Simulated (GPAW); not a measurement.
Write an ASE script for GPAW 26.7.0 that does the following.

```
Task                : single point
Functional          : PBE
Potentials or basis : GPAW PAW data sets (gpaw-data 1.2.1)
Cutoff              : 600 eV
Basis               : pw
k mesh              : 7 × 7 × 4
Occupations         : gaussian, width 0.02 eV
Spin                : no spin polarisation
Maxiter             : 150
```

Crystal: InP.

```
In P
1.0
     4.16811    0.00000    0.00000
    -2.08406    3.60969    0.00000
     0.00000    0.00000    6.83999
In P
2 2
Direct
  0.33333 0.66667 0.00020
  0.66667 0.33333 0.50020
  0.33333 0.66667 0.37480
  0.66667 0.33333 0.87480
```

Measurements of this composition are mostly on another form, of space group No. 216.

One way to write it, as run:

run.py

```python
from ase import Atoms
from ase.dft.bandgap import bandgap
from ase.io import write
from ase.units import GPa
from gpaw import GPAW, PW

atoms = Atoms(['In', 'In', 'P', 'P'],
              cell=[[4.1681106533, 0.0, 0.0],
                    [-2.0840553266, 3.6096897115, 0.0],
                    [0.0, 0.0, 6.83999007]],
              scaled_positions=[[0.3333333333, 0.6666666667, 0.00019625],
                                [0.6666666667, 0.3333333333, 0.50019625],
                                [0.3333333333, 0.6666666667, 0.37480475],
                                [0.6666666667, 0.3333333333, 0.87480475]],
              pbc=True)

calc = GPAW(mode=PW(600),
            xc='PBE',
            kpts={'size': (7, 7, 4), 'gamma': True},
            occupations={'name': 'methfessel-paxton', 'order': 0, 'width': 0.02},
            nbands=31,
            convergence={'density': 1e-05, 'energy': 1e-05},
            maxiter=150,
            txt='gpaw.txt')
atoms.calc = calc
energy = atoms.get_potential_energy()
forces = atoms.get_forces()
stress = atoms.get_stress()
calc.write('gs.gpw')
write('result.traj', atoms)
print(f'Energy: {energy:.6f} eV')
print('Forces (eV/A):')
print(forces.round(4))
print('Stress (GPa):', (stress / GPa).round(3))
print('Fermi level:', round(calc.get_fermi_level(), 4), 'eV')
print(f'Gap: {bandgap(calc)[0]:.4f} eV, direct: {bandgap(calc, direct=True)[0]:.4f} eV')
```

Potentials or basis: GPAW PAW data sets (gpaw-data 1.2.1), pw.

Command:

```sh
$ OMP_NUM_THREADS=1 python run.py
```

It gave:

The pressure is 1.5 GPa and the band gap on the k mesh is 0.65 eV, direct.

Caveat: spin-orbit coupling is left out, which moves the levels of the heavy elements.

Wall time 50 s on 1 thread of Intel(R) Xeon(R) Platinum 8259CL CPU @ 2.50GHz (Skylake/Cascade Lake), with other jobs on the host, peak memory 0.23 GiB.
